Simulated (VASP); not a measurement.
**In2Bi under changes of volume**

One of the cells (28.872 Å³/atom); the others are scaled copies at fixed shape and fractional positions:

```
Bi In
1.0
     5.51227    0.00000    0.00000
    -2.75613    4.77376    0.00000
     0.00000    0.00000    6.58331
Bi In
2 4
Direct
  0.66667 0.33333 0.75000
  0.33333 0.66667 0.25000
  0.66667 0.33333 0.25000
  0.33333 0.66667 0.75000
  0.00000 0.00000 0.50000
  0.00000 0.00000 0.00000
```

| Property | Result |
| --- | --- |
| Program | VASP 6.6.1 |
| Functional | PBE |
| Potentials or basis | VASP PAW PBE potentials, release 64 (Bi_d, In_d) |
| Cutoff | 520 eV |
| k mesh | 6 × 6 × 4 |
| Occupations | fermi-dirac, width 0.05 eV |
| Spin | no spin polarisation |

```csv
volume (Å³/atom),energy over the lowest point (meV/atom),pressure (GPa)
26.608,54.30,5.8
27.174,35.85,4.5
27.740,?,?
28.872,4.72,1.4
29.439,1.02,0.6
30.005,0.00,-0.2
```

Question: What does the run at 27.740 Å³/atom give?

Answer: Energy over the lowest point 21.73 meV/atom; pressure 3.3 GPa.

Worked out: A Birch-Murnaghan fit of order 3 (a polynomial in V^(-2/3)) to the other rows has its minimum at 29.94 Å³/atom with B0 = V·E''(V) = 37 GPa and B' = 5.2 at fixed shape and positions, which overstates the stiffness. It gives 21.75 meV/atom at 27.740 Å³/atom, against the run's 21.73, and -dE/dV = 3.4 GPa, against 3.3.

Energies are extrapolated to zero smearing.

Timing: 6 timed runs behind this (PBE equation of state; inputs of 6 atoms) needed 3 to 4.4 min of wall time each (median 4.1 min), on one MPI rank of AMD EPYC 7R43 (Zen 3). Launch command: `mpirun -np 1 vasp_std > vasp.out`. The hosts were shared, so the times are rough.
